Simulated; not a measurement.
# SbPt: single point, PBE (computed with an electronic-structure code, plane waves, PAW)

```cif
data_structure
_symmetry_space_group_name_H-M 'P6_3/mmc'
_symmetry_Int_Tables_number 194
_cell_length_a 4.1300
_cell_length_b 4.1300
_cell_length_c 5.4720
_cell_angle_alpha 90.000
_cell_angle_beta 90.000
_cell_angle_gamma 120.000
_cell_volume 80.83
loop_
_atom_site_label
_atom_site_type_symbol
_atom_site_symmetry_multiplicity
_atom_site_Wyckoff_symbol
_atom_site_fract_x
_atom_site_fract_y
_atom_site_fract_z
_atom_site_occupancy
Sb1 Sb 2 c 0.33333 0.66667 0.25000 1
Pt1 Pt 2 a 0.00000 0.00000 0.00000 1
```

Command:

```bash
dft run input.yaml --threads 4 --pin off --max-ram 6144MiB --backend cpu --events-out ev --progress --plain --runs-dir out
```

The input:

```yaml
crystal:
  lattice:
    - [4.1299977564, 0.0, 0.0]
    - [-2.0649988782, 3.5766829746, 0.0]
    - [0.0, 0.0, 5.4719998486]
  atoms:
    - { symbol: Sb, position: [0.3333333333, 0.6666666667, 0.25] }
    - { symbol: Sb, position: [0.6666666667, 0.3333333333, 0.75] }
    - { symbol: Pt, position: [0.0, 0.0, 0.0] }
    - { symbol: Pt, position: [0.0, 0.0, 0.5] }
basis:
  ecutwfc: 420
  ecutrho_ratio: 4
kpoints:
  mp_grid: { grid: [6, 6, 4] }
hamiltonian:
  xc: pbe
scf:
  occupations: { method: gaussian, width: 0.05 }
output:
  forces: true
  stress: true
  eigenvalues: true
```

Output (shortened):

```
Engine: dft, x86_64-unknown-linux-gnu
Crystal: 4 atoms, lattice volume = 80.831 Å³
Basis set: ecut = 420 eV, 1579 PW (Γ), exchange–correlation on 60×60×80 points (8 copies of the dense FFT grid, shifted against one another)
Bands: 40, of which v1, the nominal top of the filled ones, is band 33 counted from 1 (32 counted from 0)
Symmetry: 24 space group operations
Space group: P63/mmc (ITA 194), of the structure as read, at distance tolerance 4.3e-5 Å
k-points: 21 of 144
Initial wavefunctions: pseudopotential atomic-orbital guess
Functional: x = pbe(κ = 0.804, μ = 0.2195149727645171), c = pbe(β = 0.06672455060314922)
SCF iter   1: F=—  HF=-38016.515016 eV  |F-HF|=—  |Δ(HF+E_count)|=         —  Δρ=3.11e-3  dr2=4.65e-3  ethr=1.77e-3  ⟨swp⟩=6.3  Hψ=3314  notcnv=0  defer=1
[…]
SCF iter   4: F=—  HF=-38016.515323 eV  |F-HF|=—  |Δ(HF+E_count)|=   4.41e-6  Δρ=5.05e-5  dr2=1.27e-6  ethr=8.21e-8  ⟨swp⟩=2.0  Hψ=1315  notcnv=0  defer=6
iter 5 did not close the SCF: its close was put off for the readings that it lacked (scf_convergence_deferred on its scf_iter line)
SCF iter   5: F=-38016.515322 eV  HF=-38016.515322 eV  |F-HF|=4.95e-8  |Δ(HF+E_count)|=   4.64e-7  Δρ=9.42e-6  dr2=7.37e-8  ethr=1.92e-9  ⟨swp⟩=2.0  Hψ=1443  notcnv=0  defer=6
SCF iter   6: F=-38016.515322 eV  HF=-38016.515322 eV  |F-HF|=1.49e-9  |Δ(HF+E_count)|=   1.08e-9  Δρ=2.55e-6  dr2=2.93e-9  ethr=1.12e-10  ⟨swp⟩=6.0  Hψ=3180  notcnv=0
SCF 1 converged in 6 iterations: F = -38016.515322 eV  dr2 = 2.93e-9
  greatest PAW one-centre occupation: 1.000 electrons in one spin orbital (limit 2), on the Pt atom at site 3 (counted from 0), in its partial waves of l = 0
SCF converged after 6 iterations
Free energy (F): -38016.515322 eV
Harris-Foulkes:  -38016.515322 eV  (|F-HF|=1.49e-9)
Internal energy: -38016.513846 eV  (E = F + TS)
E sigma→0 (E₀):  -38016.514584 eV
Entropy (-TS):   -0.001476 eV (-0.369 meV/atom)
Fermi energy:    16.885045 eV
--- Forces (eV/Å), atoms counted from 1 ---
  atom   1  Sb     0.00000000     0.00000000     0.00000000
  atom   2  Sb    -0.00000000    -0.00000000     0.00000000
  atom   3  Pt     0.00000000    -0.00000000     0.00000000
  atom   4  Pt     0.00000000    -0.00000000    -0.00000000
--- Stress (GPa, compression-positive) ---
        7.877687      -0.000000       0.000000
        0.000000       7.877687       0.000000
        0.000000       0.000000      10.183313
  P = ⅓ Tr σ = 8.6462 GPa (86.462 kbar)
```

In short: gap on the mesh zero (metallic on this mesh); pressure 8.6 GPa; diagonal stress 7.9, 7.9, 10.2 GPa.

Time: 0.73 s on 4 threads of Intel(R) Xeon(R) Platinum 8488C (Sapphire Rapids) (shared host), peak memory 0.55 GiB.

Caveats: spin–orbit coupling is left out; the run has a pressure over 8 GPa or diagonal stresses over 5 GPa apart.
